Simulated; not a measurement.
Space group C2/m (No. 12). a = 4.379 Å, b = 2.919 Å, c = 4.404 Å, α = 90.00°, β = 97.29°, γ = 90.00°
```json
{"atom": "V", "site": "4i", "symmetry": "m", "x": "0.7708", "y": "0.0000", "z": "0.7320"}
{"atom": "H", "site": "2b", "symmetry": "2/m", "x": "0.5000", "y": "0.0000", "z": "0.0000"}
```

Equation of state of this V₂H structure (not necessarily the ground state), with shape and atoms relaxed at each volume where symmetry leaves them free. It has no gap at any of these volumes. Method: DFT PBEsol, scalar-relativistic, plane waves, PAW.

Settings: cutoff 420 eV, Γ-centred mesh 18×18×10 on the computed 3-atom cell, Gaussian smearing of 0.10 eV; no spin polarisation.

| V (Å³/atom) | E − E(largest V) (meV/atom) | P (GPa) |
| --- | --- | --- |
| 8.749 | 4.00 | 14.35 |
| 9.029 | -14.02 | 6.64 |
| 9.308 | -19.57 | 0.00 |
| 9.587 | -14.39 | -5.70 |
| 9.866 | 0.00 | -10.61 |

**Question.** Fit a third-order Birch–Murnaghan equation to E(V).

**Answer.** V0 = 9.31 Å³/atom, B0 = 205 GPa, B0' = 4.0.

Wall times with 3 atoms in the input, where recorded: PBEsol cell relaxation, 98 s on one thread of Arm Neoverse V2; PBEsol fixed-volume relaxation (4 runs), 98 s to 2 min each on one thread of Arm Neoverse V1. Each time covers all that its run computed. The hosts were shared with other jobs. The program was a development build.
